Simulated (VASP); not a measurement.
LaP:

```
La P
1.0
     0.00000    3.01250    3.01250
     3.01250    0.00000    3.01250
     3.01250    3.01250    0.00000
La P
1 1
Direct
  0.00000 0.00000 0.00000
  0.50000 0.50000 0.50000
```

```yaml
Program: VASP 6.6.1
Task: relaxation of cell and atoms
Functional: PBEsol
Dispersion: D4
Potentials_or_basis: VASP PAW PBE potentials, release 64 (La, P)
Cutoff: 600 eV
k_mesh: 8 × 8 × 8
Occupations: fermi-dirac, width 0.05 eV
Spin: no spin polarisation
```

At the start: pressure -3.0 GPa; volume 27.34 Å³/atom.

**Question.** Where does the relaxation end?

**Answer.** Over 3 steps the energy falls by 10.3 meV/atom and the volume is 26.27 Å³/atom (-3.9 %); space group Fm-3m (No. 225, to 0.05 Å).

Step by step:
```
step  energy change (eV)  largest force (eV/Å)  pressure (GPa)  volume (Å³)
   1              0.0000                0.0000           -2.96        54.68
   2             -0.0054                0.0000            2.88        50.78
   3             -0.0206                0.0000            0.00        52.53
```

Final structure:
```xyz
2
Lattice="0.0000 2.9726 2.9726 2.9726 0.0000 2.9726 2.9726 2.9726 0.0000" Properties=species:S:1:pos:R:3 pbc="T T T"
La    0.0000    0.0000    0.0000
P     2.9726    2.9726    2.9726
```

Caveat: the PAW data sets were made with another functional, which shifts forces and pressure a little; pairwise dispersion overbinds metals, which lowers pressure and volume.

Time and hardware: the PBEsol+D4 cell relaxation behind this (2 atoms in its input) took 3.2 min of wall time on one MPI rank of Intel Xeon 6975P-C (Granite Rapids). The command was `mpirun -np 1 vasp_std > vasp.out`. The host was shared with other jobs.
